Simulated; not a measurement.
## MnSe under changes of volume

One of the cells (20.443 Å³/atom); the others are scaled copies at fixed shape and fractional positions:

```
CELL_PARAMETERS angstrom
0.00000 2.73429 2.73429
2.73429 0.00000 2.73429
2.73429 2.73429 0.00000
ATOMIC_POSITIONS crystal
Se 0.50000 0.50000 0.50000
Mn 0.00000 0.00000 0.00000
```

The cell is a database's computed one.

```yaml
Program: an electronic-structure code
Functional: r2SCAN
Potentials_or_basis: built-in PAW
Cutoff: "500 eV (not typed: the program's choice for these potentials)"
k_mesh: 8 × 8 × 8
Occupations: fermi-dirac, width 0.05 eV
Spin: collinear spin, ferromagnetic start
Starting_moments: "[0.0, 4.0] μB"
```

```tsv
volume (Å³/atom)	energy over the lowest point (meV/atom)	pressure (GPa)	moment (μB per cell)
19.216	?	?	?
19.625	7.60	3.0	4.96
20.034	1.91	1.4	4.98
20.443	0.00	0.0	4.99
20.851	1.66	-1.4	4.99
21.260	6.70	-2.6	5.00
21.669	14.81	-3.8	5.00
```

Question: What does the run at 19.216 Å³/atom give?

Answer: Energy over the lowest point 17.77 meV/atom; pressure 4.7 GPa; moment 4.94 μB per cell.

Worked out: A Birch-Murnaghan fit of order 3 (a polynomial in V^(-2/3)) to the other rows has its minimum at 20.45 Å³/atom with B0 = V·E''(V) = 70 GPa (rough, since the energies scatter). It gives 17.38 meV/atom at 19.216 Å³/atom, against the run's 17.77, and -dE/dV = 4.7 GPa, against 4.7. A parabola through the other rows of the moment, of slope 0.0488 μB per Å³/atom there, extrapolates to 4.94 μB, against the run's 4.94.

Energies are extrapolated to zero smearing.

Caveats: the magnetic or orbital state may not be the lowest; a cell with one magnetic atom can't hold antiferromagnetic order, which such compounds often take; the PAW data sets come from PBE, with cores solved anew for the run's functional, which leaves a small shift of forces and pressure.

Run times: 7 timed runs behind this (r2SCAN single point; inputs of 2 atoms) needed 6.9 to 8.1 s of wall time each (median 7.3 s), on 2 threads of Arm Neoverse V2. Launch command: `dft run input.yaml --threads 2 --pin off --max-ram 5632MiB --backend cpu --events-out ev --progress --plain --runs-dir out`. The hosts were shared, so the times are rough. The program was a development build.
